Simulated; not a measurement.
KNbO3 (P4mm)

These are results of an electronic-structure code, DFT PBE, scalar-relativistic, plane waves, PAW, not measurements.

Plane waves to 420 eV, a k mesh through Γ of 8×8×8 on the computed 5-atom cell and Gaussian smearing (0.02 eV); no spin polarisation.

The structure is relaxed at this level of theory with its symmetry kept. Whether it is the stable form of this composition wasn't checked.

Symmetry: P4mm, No. 99, tetragonal system. Conventional cell: a = 3.993 Å, b = 3.993 Å, c = 4.224 Å, α = 90.00°, β = 90.00°, γ = 90.00°. K (site symmetry 4mm) is surrounded by 12 O at 2.80 to 3.01 Å. Around Nb (site symmetry 4mm) lie 5 O at 1.83 to 2.01 Å. Around O (site symmetry 4mm) lie 1 Nb at 1.83 Å. Around O (site symmetry 2mm) lie 2 Nb at 2.01 Å.

```json
{"Volume per atom": "13.47 Å³", "Formation energy from the elements' standard states (uncorrected)": "-2.523 eV/atom", "Kohn–Sham band gap": "1.60 eV, indirect from (-0.500, -0.500, 0.495) to Γ", "Löwdin character of the top 1 eV of the valence band": "O 2p 97 %", "Löwdin character of the lowest 1 eV of the conduction band": "Nb 4d 85 %, O 2p 13 %", "Electron masses at the edge by Cartesian direction of the standard setting (m_e; degenerate bands sorted by energy; no spin-orbit coupling)": "x: 0.29; y: 0.29; z: 11", "Hole masses at the edge by Cartesian direction of the standard setting (m_e; degenerate bands sorted by energy; no spin-orbit coupling)": "x: 1.0; y: 1.0; z: over 30", "Electronic dielectric constant xx, yy, zz of the standard setting (independent particles)": "6.0, 6.0, 5.1", "Bader charges (e)": "K (1 in the cell) 0.83, Nb (1 in the cell) 2.71, O (1 in the cell) -1.14, O (2 in the cell) -1.20"}
```

Cost: 12 runs of about 25 core-minutes in all, on Arm Neoverse V1 (shared hosts).